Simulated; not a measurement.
This script makes an equation of state with a fit of TiH, space group P6_3/mmc with the DFT code, driven from Python.

`tih.py`:
```python
"""Bulk modulus of TiH from an E(V) curve."""

import dft as az
import numpy as np
from pymatgen.analysis.eos import EOS

VECTORS = np.array([
    [2.87758, 0.0, 0.0],
    [-1.43879, 2.49206, 0.0],
    [0.0, 0.0, 5.26329],
])
SITES = [
    ("Ti", [0.0, 0.0, 0.0]),
    ("Ti", [0.0, 0.0, 0.5]),
    ("H", [2 / 3, 1 / 3, 0.75]),
    ("H", [1 / 3, 2 / 3, 0.25]),
]


def make_crystal(cell):
    crystal = az.Crystal(lattice=az.Lattice.of(cell))
    for symbol, position in SITES:
        crystal = crystal.atom(symbol, position)
    return crystal


def main() -> None:
    # scale the volume, keep shape and fractions
    volumes, energies = [], []
    for scale in np.linspace(0.92, 1.08, 7):
        cell = VECTORS * scale ** (1 / 3)
        calculation = (
            make_crystal(cell).calculation()
            .functional(az.Functional.PBE)
            .pseudopotentials("paw")
            .occupations("Fermi-Dirac", width=0.1)
            .basis(500)
            .kpoints(9, 9, 5)
        )
        summary = calculation.run(threads=1).report
        volumes.append(abs(np.linalg.det(cell)) / len(SITES))
        energies.append(summary["free_energy_ev"] / len(SITES))
        print(f"V = {volumes[-1]:8.4f} A^3/atom  F = {energies[-1]:.5f} eV/atom")

    for form in ["murnaghan", "pourier_tarantola"]:
        fit = EOS(eos_name=form).fit(volumes, energies)
        print(f"{form:18s} V0 {fit.v0:8.4f} A^3/atom  B0 {fit.b0_GPa:7.1f} GPa  B1 {fit.b1:5.2f}")


if __name__ == "__main__":
    main()
```

Its results, one of them left out:

| V (Å³/atom) | F less the lowest row shown (meV/atom) |
| --- | --- |
| 8.681 | ? |
| 8.933 | 10.37 |
| 9.184 | 2.34 |
| 9.436 | 0.00 |
| 9.688 | 2.68 |
| 9.939 | 9.80 |
| 10.191 | 20.82 |

What is the missing energy at 8.681 Å³ an atom?

A third-order Birch-Murnaghan fit, E = E0 + (9 V0 B0 / 16) [(t - 1)³ B' + (t - 1)² (6 - 4t)] with t = (V0/V)^(2/3), through the 6 rows shown gives V0 = 9.422 Å³, B0 = 120.4 GPa, B' = 3.68 and E0 = -0.01 meV. At V = 8.681 Å³, t = 1.05613, and the fit extrapolates to 24.85 meV. The run gave 24.85 meV, a miss of 0.01 meV.

Notes:
- The run is spin-unpolarised.
- Shape and fractional positions are held along the curve, so the bulk modulus is an upper value where they are free to relax, by a factor of two or more in layered or hydrogen-bonded cells.
- The mesh is modest for a metal, so energies can be off by several to tens of meV an atom and pressures by half a GPa or more; differences at equal mesh fare better.
- The structure comes from a database of computed cells and needn't be a stable or known phase.
- Hardware and time: 11 s on 1 thread of Intel(R) Xeon(R) Platinum 8259CL CPU @ 2.50GHz (Skylake/Cascade Lake), with other jobs on the host, peak memory 0.49 GiB.
